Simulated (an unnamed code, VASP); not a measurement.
This is a calculation of CoO for VASP 6.6.1.

File INCAR:

```
PREC = Accurate ; ENCUT = 600
EDIFF = 1E-7 ; ISMEAR = -1
SIGMA = 0.05 ; LREAL = False
LASPH = True ; NELM = 120
ALGO = Normal ; ISIF = 3
LWAVE = False ; LCHARG = False
ISPIN = 2 ; MAGMOM = 2 0
LORBIT = 11 ; LMAXMIX = 4
IBRION = 2 ; NSW = 40
EDIFFG = -0.01 ; PSTRESS = 0
```

KPOINTS

```
regular mesh
0
Gamma
  8 8 8
```

POSCAR

```
CoO
1.0
    0.0000000000      2.1315000000      2.1315000000
    2.1315000000      0.0000000000      2.1315000000
    2.1315000000      2.1315000000      0.0000000000
Co O
1 1
Direct
    0.0000000000      0.0000000000      0.0000000000
    0.5000000000      0.5000000000      0.5000000000
```

Potentials or basis: VASP PAW LDA potentials, release 64 (Co, O).

The run is started by

```console
$ cat potpaw_LDA.64/Co/POTCAR potpaw_LDA.64/O/POTCAR > POTCAR
$ mpirun -np 1 vasp_std > vasp.out
```

**Question.** Set up the same calculation for the unnamed code. Potentials there: unnamed-code PAW.

**Answer.** As run (the cutoff follows the program's own potentials):

The input input.yaml:

```yaml
crystal:
  lattice:
    - [0.0, 2.1315, 2.1315]
    - [2.1315, 0.0, 2.1315]
    - [2.1315, 2.1315, 0.0]
  atoms:
    - { symbol: Co, position: [0.0, 0.0, 0.0], spin: 2.0 }
    - { symbol: O, position: [0.5, 0.5, 0.5] }
hamiltonian:
  xc: lda
  pseudopotentials: { kind: paw }
magnetization:
  spin_polarized: true
kpoints:
  mp_grid: { grid: [8, 8, 8] }
scf:
  occupations: { method: fermi_dirac, width: 0.05 }
output:
  forces: true
  stress: true
  eigenvalues: true
relax:
  f_tol: 0.01
  max_steps: 40
  cell: { stress_tol: 0.05 }
```

Potentials or basis: unnamed-code PAW.

Command:

```bash
$ dft run input.yaml --threads 2 --pin off --max-ram 5632MiB --backend cpu --events-out ev --progress --plain --runs-dir out
```

Both were run:

|  | VASP | unnamed code | unnamed code less VASP |
| --- | --- | --- | --- |
| gap on the k mesh at the Fermi level, each at its own relaxed structure (eV) | none | none | - |
| net moment per atom (μB) | 0.89 | 0.99 | +0.093 |
| size of the moment on the site where the two differ most (μB) | 1.62 | 1.70 | +0.080 |
| relaxed volume (Å³/atom) | 8.31 | 8.38 | +0.071 |
| relaxed cell length with the largest relative difference (Å) | 2.865 | 2.873 | +0.0082 |
| energy change over the relaxation (meV/atom) | -104 | -81 | +23.3 |

Site moments also hang on the region over which each program counts them. A gap of «none» marks a metal or a gap that the smearing closes. The two sets of potentials don't hold the same shells in valence.

Caveats: a cell with one magnetic atom can't hold antiferromagnetic order, which such compounds often take; semilocal functionals often make such compounds metallic where correlation or magnetic order opens a gap, which also shifts bond lengths; the plane-wave basis is chosen anew once the cell has moved, so the energies of steps on either side of that aren't comparable (unnamed code); the pressure holds a Pulay correction of +1.1 GPa for the finite cutoff (unnamed code); the PAW data sets come from PBE, with cores solved anew for the run's functional, which leaves a small shift of forces and pressure (unnamed code). With open d or f shells a metallic result of LDA can be an artefact of self-interaction; +U or a hybrid may open a gap. LDA usually gives volumes a few per cent too small.

Run times:

- unnamed code: 10 s of wall time on 2 threads of an Arm Neoverse V2, started by `dft run input.yaml --threads 2 --pin off --max-ram 5632MiB --backend cpu --events-out ev --progress --plain --runs-dir out`.

Each time is that of a single run on a host shared with other jobs, which can slow it. The unnamed code's time covers its whole relaxation, of 11 steps. The unnamed code was a development build.
